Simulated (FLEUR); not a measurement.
PbI2 under changes of volume

One of the cells (41.788 Å³/atom); the others are scaled copies at fixed shape and fractional positions:

```
Pb I
1.0
     4.55500    0.00000    0.00000
    -2.27750    3.94475    0.00000
     0.00000    0.00000    6.97700
Pb I
1 2
Direct
  0.00000 0.00000 0.00000
  0.66667 0.33333 0.73500
  0.33333 0.66667 0.26500
```

| Quantity | Value |
| --- | --- |
| Program | FLEUR MaX-R8.1 (later development tree) |
| Functional | PBEsol |
| Potentials or basis | all-electron |
| Basis | FLAPW |
| Kmax | 4.1 1/bohr |
| k mesh | 7 × 7 × 4 |
| Occupations | fermi-dirac, width 0.05 eV |
| Spin | no spin polarisation |

| volume (Å³/atom) | energy over the lowest point (meV/atom) | gap on the mesh (eV) |
| --- | --- | --- |
| 39.281 | ? | ? |
| 40.117 | 6.94 | 2.07 |
| 40.953 | 1.86 | 2.10 |
| 41.788 | 0.00 | 2.12 |
| 42.624 | 1.01 | 2.14 |
| 43.460 | 4.63 | 2.15 |
| 44.296 | 10.51 | 2.17 |

What does the run at 39.281 Å³/atom give?

Energy over the lowest point 15.64 meV/atom; gap on the mesh 2.05 eV.

Worked out: A Birch-Murnaghan fit of order 3 (a polynomial in V^(-2/3)) to the other rows has its minimum at 41.90 Å³/atom with B0 = V·E''(V) = 27 GPa and B' = 4.7 at fixed shape and positions, which overstates the stiffness. It gives 15.65 meV/atom at 39.281 Å³/atom, against the run's 15.64. A straight line through the other rows of the gap, of slope 0.968 eV per unit of ln V (its deformation potential), extrapolates to 2.06 eV, against the run's 2.05.

Energies are extrapolated to zero smearing.

Caveats: spin-orbit coupling is left out, which as a rule narrows the gap of such compounds by several tenths of an eV; an odd mesh through Γ misses points on the zone boundary, where band edges often lie; this functional lacks dispersion, which binds the layers, so the pressure and a relaxed spacing across them are unreliable.

Time and hardware: 7 timed runs behind this (PBEsol equation of state; inputs of 3 atoms) took 36 to 46 s of wall time each (median 43 s), on 4 MPI ranks of Intel Xeon 6975P-C (Granite Rapids). Launch command: `inpgen -f crystal.txt -profile fastHighL; mpirun -n 4 fleur_MPI -pe_per_kpt 1`. The hosts were shared with other jobs, which can slow a run.
